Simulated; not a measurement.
**A run on TiO that went wrong**

Someone meant to compute TiO with r2SCAN, plane waves and PAW and wrote this input.

```yaml
crystal:
  lattice:
    - [4.989087772, 0.0, 0.0]
    - [-2.494543886, 4.3206767523, 0.0]
    - [0.0, 0.0, 2.87331344]
  atoms:
    - { symbol: Ti, position: [0.6666666667, 0.3333333333, 0.5] }
    - { symbol: Ti, position: [0.3333333333, 0.6666666667, 0.5] }
    - { symbol: Ti, position: [0.0, 0.0, 0.0] }
    - { symbol: O, position: [0.60555924, 0.60555924, 0.0] }
    - { symbol: O, position: [0.39444076, 0.0, 0.0] }
    - { symbol: O, position: [0.0, 0.39444076, 0.0] }
basis:
  ecutwfc: 500
kpoints:
  mp_grid: { grid: [12, 12, 12] }
hamiltonian:
  xc: r2scan
scf:
  occupations: { method: gaussian, width: 0.1 }
  max_iter: 1
output:
  forces: true
  stress: true
  eigenvalues: true
```

Command:

```bash
dft run input.yaml --threads 1 --pin off --max-ram 2560MiB --backend cpu --events-out ev --progress --plain --runs-dir out
```

From the log (HF is the Harris–Foulkes energy, dr2 the density residual in eV):

```text
Pseudopotential: Ti, paw, valence charge 12, recommended cutoff 500 eV (meta_gga)
Pseudopotential: O, paw, valence charge 6, recommended cutoff 500 eV (meta_gga)
Crystal: 6 atoms, lattice volume = 61.938 Å³
Basis set: ecut = 500 eV, 1565 PW (Γ), exchange–correlation on 160×160×96 points (64 copies of the dense FFT grid, shifted against one another)
Bands: 33, of which v1, the nominal top of the filled ones, is band 27 counted from 1 (26 counted from 0)
Symmetry: 12 space group operations
Space group: P-62m (ITA 189), of the structure as read, at distance tolerance 4.0e-5 Å
k-points: 133 of 1728 (time reversal used)
PAW frozen core: Ti, regenerated for the run's functional (the file was generated under x = pbe(κ = 0.804, μ = 0.2195), c = pbe(β = 0.0667))
PAW frozen core: O, regenerated for the run's functional (the file was generated under x = pbe(κ = 0.804, μ = 0.2195), c = pbe(β = 0.0667))
Initial density: superposition of atomic densities, corrected by the library's trained network
SCF iter   1: HF=-9227.694268 eV  Δρ=2.53e-2  dr2=3.97e-1  dr2_τ=3.30e-1
Error: did not converge after 1 iterations: dr2 = 3.97e-1 (threshold 1.00e-7), under the density mixer `msr1`, which `scf.mixing.algorithm: auto` chose by the deck's other keys (type `scf.mixing.algorithm: msr1` to keep it); raise `scf.max_iter`, which need not help a stalled SCF …
```

**Question.** Why did this happen?

**Answer.** The fault is too few SCF iterations allowed. The limit came before the density residual met its threshold. The cure is a higher or no limit.

Mended input, as a difference:

```diff
 scf:
-  max_iter: 1
```

Result of the mended run: a pressure of -1.51 GPa, a largest force of 0.034 eV/Å.

Time of the mended run: 33 s on 1 thread of Intel(R) Xeon(R) 6975P-C (Granite Rapids), with other jobs on the host, peak memory 0.72 GiB.

This form isn't the usual stable structure of the compound.